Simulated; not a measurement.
The system is AlRh.

```
Rh Al
1.0
     2.97732    0.00000    0.00000
     0.00000    2.97732    0.00000
     0.00000    0.00000    2.97732
Rh Al
1 1
Direct
  0.50000 0.50000 0.50000
  0.00000 0.00000 0.00000
```

The cell comes from a database or a generator and needn't be the stable form of this composition.

Base run:

* Program: an electronic-structure code
* Functional: PBEsol
* Potentials or basis: all-electron PAW datasets made for the crystal
* Cutoff: 280 eV (chosen from the basis error)
* k mesh: 9 × 9 × 9
* Occupations: fermi-dirac, width 0.05 eV
* Spin: no spin polarisation

Its results: pressure -1.2 GPa.

Task: The run is repeated on the same cell with these changes: potentials or basis from all-electron PAW datasets made for the crystal to all-electron LAPW, non-relativistic; cutoff from 280 eV (chosen from the basis error) to 246 eV (chosen from the basis error). What comes out?

Result: Pressure 3.6 GPa.

Caveats: relativity is left out, which matters for the heavier elements (some runs).

The runs don't all hold the same shells in valence.

Of two timed runs behind this (PBEsol band structure; inputs of 2 atoms), the shorter took 21 s of wall time and the longer 26 s, on one thread of Intel Xeon at 2.5 GHz (Skylake/Cascade Lake). The hosts were shared, so the times are rough. The program was a development build.
